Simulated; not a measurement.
The system is SiO2 (Cristobalite).

```
Si O
1.0
     4.98200    0.00000    0.00000
     0.00000    4.98200    0.00000
     0.00000    0.00000    6.96300
Si O
4 8
Cartesian
  3.9805 1.0015 5.2222
  3.4925 3.4925 3.4815
  1.0015 3.9805 1.7408
  1.4895 1.4895 0.0000
  0.5155 1.1951 5.7227
  1.2959 3.0065 0.5004
  4.4665 3.7869 2.2412
  3.6861 1.9755 3.9819
  3.0065 1.2959 6.4626
  3.7869 4.4665 4.7218
  1.9755 3.6861 2.9811
  1.1951 0.5155 1.2403
```

* Program: an electronic-structure code
* Task: relaxation of cell and atoms
* Functional: PBE
* Dispersion: D3(BJ)
* Potentials or basis: built-in PAW
* Cutoff: 420 eV (not typed: the program's choice for these potentials)
* k mesh: 6 × 6 × 4
* Occupations: fermi-dirac, width 0.05 eV
* Spin: no spin polarisation

At the start: volume 14.40 Å³/atom.

Task: Where does the relaxation end?

Result: It ends after 9 steps and the volume is 13.92 Å³/atom (-3.3 %); space group P4_12_12 (No. 92, to 0.05 Å).

Step by step:
```tsv
step	energy change (eV)	largest force (eV/Å)	volume (Å³)
1	0.0000	0.4143	172.82
2	-0.0472	0.2744	174.62
3	-0.0706	0.0891	176.17
4	-0.0915	0.0667	173.94
5	-0.1254	0.0051	168.56
6	-0.1270	0.0054	168.11
7	-0.1138	0.0054	168.11
8	-0.1180	0.0021	167.05
9	-0.1146	0.0021	167.05
```

Final structure:
```xyz
12
Lattice="4.9468 0.0000 0.0000 0.0000 4.9468 0.0000 0.0000 0.0000 6.8263" Properties=species:S:1:pos:R:3 pbc="T T T"
Si    4.0031    0.9437    5.1197
Si    3.4172    3.4172    3.4131
Si    0.9437    4.0031    1.7066
Si    1.5297    1.5297    0.0000
O     0.6124    1.1626    5.5344
O     1.3108    3.0858    0.4146
O     4.3344    3.7842    2.1212
O     3.6361    1.8610    3.8278
O     3.0858    1.3108    6.4117
O     3.7842    4.3344    4.7051
O     1.8610    3.6361    2.9985
O     1.1626    0.6124    1.2919
```

Caveat: the plane-wave basis is chosen anew once the cell has moved, so the energies of steps on either side of that aren't comparable; the pressure holds a Pulay correction of +0.6 GPa for the finite cutoff.

Cost: the PBE+D3(BJ) cell relaxation behind this (12 atoms in its input) needed 63 s on 4 threads of Arm Neoverse V1, with a peak memory of 0.59 GiB. The command was `dft run input.yaml --threads 4 --pin off --max-ram 11264MiB --backend cpu --events-out ev --progress --plain --runs-dir out`. The host was shared, so the time is rough. The program was a development build.
